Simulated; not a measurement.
IrPt under changes of volume

One of the cells (15.111 Å³/atom); the others are scaled copies at fixed shape and fractional positions:

```
CELL_PARAMETERS angstrom
1.39242 0.80392 4.49970
-1.39242 0.80392 4.49970
0.00000 -1.60783 4.49970
ATOMIC_POSITIONS crystal
Pt 0.50000 0.50000 0.50000
Ir 0.00000 0.00000 0.00000
```

The cell comes from a database or a generator and needn't be the stable form of this composition.

| Item | Value |
| --- | --- |
| Program | unnamed code |
| Functional | HSE06 |
| Potentials or basis | built-in PAW |
| Cutoff | 420 eV (not typed: the program's choice for these potentials) |
| k mesh | 6 × 6 × 6 |
| Occupations | fermi-dirac, width 0.05 eV |
| Spin | no spin polarisation |

```csv
volume (Å³/atom),energy over the lowest point (meV/atom),pressure (GPa)
14.204,6.61,7.4
14.506,0.00,-0.1
14.809,6.71,-6.7
15.111,25.05,-12.5
15.413,53.62,-17.5
15.715,91.12,-22.0
16.017,?,?
```

**Question.** What does the run at 16.017 Å³/atom give?

**Answer.** Energy over the lowest point 136.42 meV/atom; pressure -25.8 GPa.

Worked out: A Birch-Murnaghan fit of order 3 (a polynomial in V^(-2/3)) to the other rows has its minimum at 14.50 Å³/atom with B0 = V·E''(V) = 339 GPa and B' = 5.3 at fixed shape and positions, which overstates the stiffness. It gives 136.46 meV/atom at 16.017 Å³/atom, against the run's 136.42, and -dE/dV = -26.0 GPa, against -25.8.

Energies are extrapolated to zero smearing.

Caveats: all runs use coarse meshes; the PAW data sets come from PBE, with cores solved anew for the run's functional, which leaves a small shift of forces and pressure; the thresholds are loose for stress.

Cost: 7 timed runs behind this (HSE06 single point; inputs of 2 atoms) took 22 to 34 s of wall time each (median 23 s), on one NVIDIA H100 GPU, with 2 threads of AMD EPYC 7R13 (Zen 3). The hosts were shared, so the times are rough. The program was a development build.
